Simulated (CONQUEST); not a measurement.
**BaH2 in CONQUEST: convergence with k mesh**

BaH2:

```
Ba H
1.0
     4.46203    0.00000    0.00000
     0.00000    6.05529    0.00000
     0.00000    0.00000    7.72845
Ba H
4 8
Direct
  0.00440 0.24793 0.66702
  0.50440 0.24793 0.16702
  0.49647 0.74836 0.83416
  0.99647 0.74836 0.33416
  0.49840 0.99924 0.49990
  0.99840 0.99924 0.99990
  0.49295 0.50193 0.50125
  0.99295 0.50193 0.00125
  0.00495 0.24878 0.33398
  0.50495 0.24878 0.83398
  0.49732 0.75103 0.16381
  0.99732 0.75103 0.66381
```

The cell comes from a database or a generator and needn't be the stable form of this composition.

The cell isn't the ideal one: atoms moved at random.

```yaml
Program: CONQUEST 1.3
Task: convergence study
Functional: LDA
Potentials_or_basis: PseudoDojo NC LDA, DZP, grid cutoff 120 Ha
k_mesh: 1 × 1 × 1
Occupations: fermi-dirac, width 0.05 eV
Spin: no spin polarisation
```

These are the settings of the first run; the series varies k mesh, with any setting tied to it.

Hardware: 1 thread of AMD EPYC 7B13 (Zen 3) (shared host).

| k mesh | energy less the tightest run, at zero smearing (meV/atom) | pressure (GPa) | largest force (eV/Å) | gap on the mesh (eV) | SCF cycles | CPU time (s) | peak memory (GiB) |
| --- | --- | --- | --- | --- | --- | --- | --- |
| 1 × 1 × 1 | 65.99 | -1.03 | 1.369 | 2.120 | 7 | 110 | 2.2 |
| 2 × 1 × 1 | -48.03 | -4.02 | 0.179 | 2.261 | 7 | 110 | 2.2 |
| 2 × 2 × 2 | 18.46 | -2.37 | 0.111 | 1.615 | 7 | 110 | 2.2 |
| 3 × 2 × 2 | 10.84 | -2.51 | 0.085 | 1.227 | 7 | 110 | 2.2 |
| 4 × 3 × 2 | 1.85 | -2.70 | 0.089 | 1.646 | 7 | 120 | 2.2 |
| 5 × 3 × 3 | 0.03 | -2.74 | 0.090 | 1.621 | 7 | 120 | 2.2 |
| 5 × 4 × 3 | 0.32 | -2.73 | 0.090 | 1.318 | 7 | 130 | 2.2 |
| 6 × 5 × 4 | 0.06 | -2.74 | 0.090 | 1.370 | 7 | 150 | 2.2 |
| 8 × 6 × 5 | 0.00 | -2.74 | 0.091 | 1.275 | 7 | 190 | 2.2 |
| 9 × 7 × 5 | 0.00 | -2.74 | 0.091 | 1.308 | 7 | 200 | 2.2 |

Against the tightest run, the energy stays within 1 meV/atom from 5 × 3 × 3 on; the pressure stays within 0.1 GPa from 4 × 3 × 2 on; the largest force stays within 0.005 eV/Å from 4 × 3 × 2 on. Not settled before the last step: the gap on the mesh (to 0.01 eV). Meshes of other sizes hit other points, so gaps and Fermi surfaces needn't settle smoothly. The tightest run that finished is the yardstick and may itself not be fully converged.

Caveat, for the tightest run too: spin-orbit coupling is left out, which moves the levels of the heavy elements; an odd mesh through Γ misses points on the zone boundary, where band edges often lie; the basis of atomic orbitals isn't converged, which shifts pressures, moduli and gaps.
